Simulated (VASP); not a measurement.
Write the native input for VASP 6.6.1 that does the following.

| Item | Value |
| --- | --- |
| Task | relaxation of cell and atoms |
| Functional | PBEsol |
| Potentials or basis | VASP PAW PBE potentials, release 64 (Sn_d, Se) |
| Cutoff | 300 eV |
| k mesh | 6 × 6 × 4 |
| Occupations | gaussian, width 0.02 eV |
| Spin | no spin polarisation |
| Further INCAR settings | ALGO = Normal; EDIFF = 1e-07; IBRION = 2; EDIFFG = -0.005; NSW = 90; ISIF = 3 |

The structure of SnSe lies in POSCAR:

```
SnSe
1.0
    4.2853274200      0.0000000000      0.0000000000
    0.0000000000      4.2853274200      0.0000000000
    0.0000000000      0.0000000000     10.9906921300
Sn Se
2 2
Direct
    0.5000000000      0.0000000000      0.3722291100
    0.0000000000      0.5000000000      0.6277708900
    0.5000000000      0.0000000000      0.6160394900
    0.0000000000      0.5000000000      0.3839605100
```

These files were run (other wordings do the same):

INCAR

```
PREC     = Accurate       # precision mode
ENCUT    = 300            # plane-wave cutoff, eV
EDIFF    = 1E-7           # SCF threshold, eV
ISMEAR   = 0              # smearing method
SIGMA    = 0.02           # smearing width, eV
LREAL    = F              # projectors in reciprocal space
LASPH    = T              # aspherical terms in the spheres
NELM     = 80             # most SCF steps
ALGO     = Normal         # electronic algorithm
ISIF     = 3              # what is computed and relaxed
LWAVE    = F              # write WAVECAR
LCHARG   = F              # write CHGCAR
GGA      = PS             # functional
IBRION   = 2              # ionic algorithm
NSW      = 90             # ionic steps
EDIFFG   = -0.005         # ionic threshold
```

KPOINTS

```
Automatic mesh
0
Gamma
  6 6 4
```

Potentials or basis: VASP PAW PBE potentials, release 64 (Sn_d, Se).

Command:

```console
$ cat potpaw_PBE.64/Sn_d/POTCAR potpaw_PBE.64/Se/POTCAR > POTCAR
$ mpirun -np 1 vasp_std > vasp.out
```

It gave:

The relaxed volume is 26.16 Å³/atom, the relaxed cell is a = 4.189 Å, b = 4.189 Å, c = 5.962 Å, α = 90.00°, β = 90.00°, γ = 90.00° and the space group after relaxing (to 0.05 Å) is Fm-3m (No. 225). The energy gained by relaxing is 113.7 meV/atom. The ionic steps are 65. The band gap on the k mesh is 0.76 eV, indirect (least direct gap 0.84 eV).

Caveat: the volume moved by over 15 % at a fixed basis, so the end points are rough; the PAW data sets were made with another functional, which shifts forces and pressure a little; spin-orbit coupling is left out, which moves the levels of the heavy elements.

Wall time 33 min on 1 thread of Intel(R) Xeon(R) Platinum 8259CL CPU @ 2.50GHz (Skylake/Cascade Lake) (shared host), peak memory 0.23 GiB.
